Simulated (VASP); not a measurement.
# Ga2Se3 (Cc) in VASP: single point with PBE

Aim: the single point of Ga2Se3 with PBE.

Program: VASP 6.6.1. These are calculated values, not measurements. Logs are shortened: lines on timing, memory, paths and dates and some standing lists are left out, and cuts for length are marked.

## (1) The structure

It takes space group Cc (No. 9, monoclinic). The conventional cell has a = 6.725 Å, b = 11.810 Å, c = 6.691 Å, α = 90.00°, β = 108.68°, γ = 90.00°. Ga (site symmetry 1) is surrounded by 4 Se at 2.35 to 2.47 Å. Around Ga (site symmetry 1) lie 4 Se at 2.34 to 2.46 Å. Around Se (site symmetry 1) lie 3 Ga at 2.45 to 2.46 Å. Se (site symmetry 1) is surrounded by 2 Ga at 2.34 to 2.35 Å. Se (site symmetry 1) is surrounded by 3 Ga at 2.46 to 2.47 Å.

The cell comes from a database or a generator and needn't be the stable form of this composition.

## (2) Single point, PBE

INCAR

```
SYSTEM = Ga2Se3
PREC = Accurate
ENCUT = 520
EDIFF = 1E-6
ISMEAR = 0
SIGMA = 0.1
LREAL = .False.
LASPH = .True.
NELM = 100
ALGO = Fast
ISIF = 2
LWAVE = .False.
LCHARG = .False.
GGA = PE
NBANDS = 55
```

KPOINTS

```
Automatic mesh
0
Gamma
  4 4 4
  0 0 0
```

POSCAR

```
Ga2Se3
1.0
    3.3623970000     -5.9052290000      0.0000000000
    3.3623970000      5.9052290000      0.0000000000
   -2.1429850000      0.0000000000      6.3385550000
Ga Se
4 6
Direct
    0.7206240000      0.2176520000      0.4957580000
    0.2176520000      0.7206240000      0.9957580000
    0.4145680000      0.5856390000      0.4986730000
    0.5856390000      0.4145680000      0.9986730000
    0.2595840000      0.4161520000      0.1132190000
    0.4161520000      0.2595840000      0.6132190000
    0.7815600000      0.9516180000      0.6360450000
    0.9516180000      0.7815600000      0.1360450000
    0.0984280000      0.6137190000      0.6087240000
    0.6137190000      0.0984280000      0.1087240000
```

Potentials or basis: VASP PAW PBE potentials, release 64 (Ga_d, Se).

Command:

```
cat potpaw_PBE.64/Ga_d/POTCAR potpaw_PBE.64/Se/POTCAR > POTCAR
mpirun -np 1 vasp_std > vasp.out
```

OUTCAR:

```text
SYSTEM = Ga2Se3
   PREC = Accurate
   ENCUT = 520
   EDIFF = 1E-6
   ISMEAR = 0
   LREAL = .False.
   LASPH = .True.
   NELM = 100
   ISIF = 2
   GGA = PE

 ion  position               nearest neighbor table
   1  0.721  0.218  0.496-   7 2.35   6 2.45  10 2.46   9 2.47
   2  0.218  0.721  0.996-   8 2.35   5 2.45   9 2.46  10 2.47
   3  0.415  0.586  0.499-   7 2.34   5 2.46   6 2.46   9 2.46
   4  0.586  0.415  0.999-   8 2.34   6 2.46   5 2.46  10 2.46
   5  0.260  0.416  0.113-   2 2.45   3 2.46   4 2.46
   6  0.416  0.260  0.613-   1 2.45   4 2.46   3 2.46
   7  0.782  0.952  0.636-   3 2.34   1 2.35
   8  0.952  0.782  0.136-   4 2.34   2 2.35
   9  0.098  0.614  0.609-   2 2.46   3 2.46   1 2.47
  10  0.614  0.098  0.109-   1 2.46   4 2.46   2 2.47

  LATTYP: Found a base centered monoclinic cell.
 ALAT       =     6.7247940000
 B/A-ratio  =     1.7562557307
 C/A-ratio  =     0.9949767517
 COS(beta)  =    -0.3202780773

  Lattice vectors:

 A1 = (   3.3623970000,  -5.9052290000,   0.0000000000)
 A2 = (   3.3623970000,   5.9052290000,   0.0000000000)
 A3 = (  -2.1429850000,   0.0000000000,   6.3385550000)

Analysis of symmetry for initial positions (statically):
=====================================================================
 Subroutine PRICEL returns:
 Original cell was already a primitive cell.

 Routine SETGRP: Setting up the symmetry group for a
 base centered monoclinic supercell.

 Subroutine GETGRP returns: Found  2 space group operations
 (whereof  1 operations were pure point group operations)
 out of a pool of  4 trial point group operations.

The static configuration has the point symmetry C_1 .
 The point group associated with its full space group is C_1h.

Analysis of symmetry for dynamics (positions and initial velocities):
=====================================================================
 Subroutine PRICEL returns:
 Original cell was already a primitive cell.

 Routine SETGRP: Setting up the symmetry group for a
 base centered monoclinic supercell.

 Subroutine GETGRP returns: Found  2 space group operations
 (whereof  1 operations were pure point group operations)
 out of a pool of  4 trial point group operations.

The dynamic configuration has the point symmetry C_1 .
[... 120 lines left out ...]
   NFREE  =      0    steps in history (QN), initial steepest desc. (CG)
   ISIF   =      2    stress and relaxation
   ISYM   =      2    0-nonsym 1-usesym 2-fastsym
   POTIM  = 0.5000    time-step for ionic-motion
   TEBEG  =    0.0;   TEEND  =   0.0 temperature during run
   PSTRESS=    0.0 pullay stress
   NELECT =      88.0000    total number of electrons
   NUPDOWN=      -1.0000    fix difference up-down
   EMIN   =  10.00;   EMAX   =-10.00  energy-range for DOS
   EFERMI =   0.00;   METHOD = LEGACY
   ISMEAR =     0;   SIGMA  =   0.10  broadening in eV -4-tet -1-fermi 0-gaus
   EFERMI_NEDOS =   21; number of points for ismear=-14 and -15
   IALGO  =     68    algorithm
   IMIX   =      4    mixing-type and parameters
     AMIX     =   0.40;   BMIX     =  1.00
     AMIX_MAG =   1.60;   BMIX_MAG =  1.00
  volume/ion in A,a.u.               =      25.17       169.86
  Fermi-wavevector in a.u.,A,eV,Ry     =   1.153277  2.179378 18.096407  1.330048
  Thomas-Fermi vector in A             =   2.289922
   LORBIT       =      0    0 simple, 1 ext, 2 COOP (PROOUT), +10 PAW based schemes
   GGA     = PE    functional components
   LHFCALC =     F    Hartree Fock is set to
   AEXX    =    0.0000 exact exchange contribution
   IVDW    =     0    specifies the selected vdW correction
   LEPSILON=     F    determine dielectric tensor
   LRPA    =     F    only Hartree local field effects (RPA)
 non-spin polarized calculation
 RMM-DIIS sequential band-by-band and
 Gauss-broadening in eV      SIGMA  =   0.10
  energy-cutoff  :      520.00
  volume of cell :      251.71
 maximum number of plane-waves:      6806
 NGX is ok and might be reduce to    54
   NGX = 25   NGY = 25   NGZ = 25

 number of electron      88.0000005 magnetization

 Free energy of the ion-electron system (eV)
  ---------------------------------------------------
  ext. energy  EPLUGINS =         0.00000000
  ---------------------------------------------------
  free energy    TOTEN  =       -38.40725490 eV

  energy without entropy =      -38.40725490  energy(sigma->0) =      -38.40725490

 E-fermi :   3.1826     XC(G=0):  -9.1268

 val. band max:        2.7235140815   @ k =   0.0000   0.0000   0.0000
 cond. band min:       3.8883025521   @ k =   0.0000   0.0000   0.0000
 fundamental gap:      1.1647884706
 Fermi energy:         3.1826264977

 k-point     1 :       0.0000    0.0000    0.0000
  band No.  band energies     occupation
      1     -12.3343      2.00000
      2     -12.3116      2.00000
      3     -12.3075      2.00000
      4     -12.2806      2.00000
      5     -12.2402      2.00000
      6     -12.1341      2.00000
[... 1381 lines left out ...]
     54       7.8106      0.00000
     55       8.6232      0.00000

------------------------ aborting loop because EDIFF is reached ----------------------------------------

  FORCE on cell =-STRESS in cart. coord.  units (eV):
  Direction    XX          YY          ZZ          XY          YZ          ZX
  --------------------------------------------------------------------------------------
  -------------------------------------------------------------------------------------
  Total        3.8827300      3.7131633      3.5151861      0.0000000      0.0000000      0.1880976
  in kB       24.7139281     23.6346210     22.3744780      0.0000000      0.0000000      1.1972583
  external PRESSURE =      23.5743424 kB  Pullay stress =       0.0000000 kB

 VOLUME and BASIS-vectors are now :
 -----------------------------------------------------------------------------
  energy-cutoff  :      520.00
  volume of cell :      251.71
      direct lattice vectors                 reciprocal lattice vectors
     3.362397000 -5.905229000  0.000000000     0.148703440 -0.084670721  0.050274746
     3.362397000  5.905229000  0.000000000     0.148703440  0.084670721  0.050274746
    -2.142985000  0.000000000  6.338555000     0.000000000  0.000000000  0.157764664

 POSITION                                       TOTAL-FORCE (eV/Angst)
 -----------------------------------------------------------------------------------
      2.09245     -2.97016      3.14239         0.008146      0.061313     -0.027092
      1.02096      2.97016      6.31167         0.008146     -0.061313     -0.027092
      2.29444      1.01021      3.16087        -0.021775     -0.014119     -0.011960
      1.22295     -1.01021      6.33014        -0.021775      0.014119     -0.011960
      2.02947      0.92457      0.71764        -0.241868     -0.034002     -0.083359
      0.95797     -0.92457      3.88692        -0.241868      0.034002     -0.083359
      4.46460      1.00423      4.03161         0.143297     -0.225686      0.223407
      5.53609     -1.00423      0.86233         0.143297      0.225686      0.223407
      1.09003      3.04291      3.85843         0.112201      0.175494     -0.100996
      2.16153     -3.04291      0.68915         0.112201     -0.175494     -0.100996
 -----------------------------------------------------------------------------------
    total drift:                               -0.000308      0.000000      0.001039

  FREE ENERGIE OF THE ION-ELECTRON SYSTEM (eV)
  ---------------------------------------------------
  free  energy   TOTEN  =       -38.4072548951 eV

  energy  without entropy=      -38.4072548951  energy(sigma->0) =      -38.40725490
```

OSZICAR:

```text
N       E                     dE             d eps       ncg     rms          rms(c)
DAV:   1     0.895111705807E+03    0.89511E+03   -0.38391E+04  2936   0.208E+03
DAV:   2     0.121968715849E+03   -0.77314E+03   -0.74171E+03  2936   0.613E+02
DAV:   3    -0.276139017893E+02   -0.14958E+03   -0.14545E+03  3090   0.182E+02
DAV:   4    -0.390536295024E+02   -0.11440E+02   -0.11332E+02  3305   0.523E+01
DAV:   5    -0.394255713558E+02   -0.37194E+00   -0.37109E+00  3177   0.942E+00    0.899E+00
RMM:   6    -0.384788691005E+02    0.94670E+00   -0.16813E+00  3924   0.597E+00    0.545E+00
RMM:   7    -0.384113820414E+02    0.67487E-01   -0.10755E+00  3719   0.284E+00    0.188E+00
RMM:   8    -0.384050644638E+02    0.63176E-02   -0.14679E-01  3730   0.240E+00    0.266E-01
RMM:   9    -0.384062933640E+02   -0.12289E-02   -0.39471E-02  3941   0.994E-01    0.148E-01
RMM:  10    -0.384069797827E+02   -0.68642E-03   -0.77059E-03  4366   0.429E-01    0.824E-02
RMM:  11    -0.384071698480E+02   -0.19007E-03   -0.16496E-03  3912   0.228E-01    0.404E-02
RMM:  12    -0.384072403181E+02   -0.70470E-04   -0.50767E-04  4078   0.113E-01    0.988E-03
RMM:  13    -0.384072506475E+02   -0.10329E-04   -0.14279E-04  4363   0.615E-02    0.592E-03
RMM:  14    -0.384072535214E+02   -0.28739E-05   -0.38962E-05  4104   0.293E-02    0.170E-03
RMM:  15    -0.384072545530E+02   -0.10316E-05   -0.11446E-05  3352   0.168E-02    0.686E-04
RMM:  16    -0.384072548951E+02   -0.34207E-06   -0.35183E-06  2375   0.910E-03
   1 F= -.38407255E+02 E0= -.38407255E+02  d E =-.618175E-12
```

stdout:

```text
POSCAR found type information on POSCAR GaSe
 POSCAR found :  2 types and      10 ions
 scaLAPACK will be used
 LDA part: xc-table for (Slater+PW92), standard interpolation
 POSCAR, INCAR and KPOINTS ok, starting setup
 FFT: planning ... GRIDC
 FFT: planning ... GRID_SOFT
 FFT: planning ... GRID
 WAVECAR not read
 entering main loop
```

Wall time 11 min (1 thread of AMD EPYC 7R13 (Zen 3), shared host); peak memory 0.49 GiB.

Results:

```
Free energy            : -38.4073 eV
Pressure               : 2.4 GPa
Largest force          : 0.348 eV/Å
Band gap on the k mesh : 1.16 eV, direct
```

Forces in eV/Å, atoms in the order of the input:
```
Ga   0.008  0.061 -0.027
Ga   0.008 -0.061 -0.027
Ga  -0.022 -0.014 -0.012
Ga  -0.022  0.014 -0.012
Se  -0.242 -0.034 -0.083
Se  -0.242  0.034 -0.083
Se   0.143 -0.226  0.223
Se   0.143  0.226  0.223
Se   0.112  0.175 -0.101
Se   0.112 -0.175 -0.101
```

Stress tensor (GPa, compression positive):
```
2.47 0.00 0.12
0.00 2.36 0.00
0.12 0.00 2.24
```

A k mesh can miss the band edges. A hybrid or GW would open this gap; PBE tends to underestimate it.
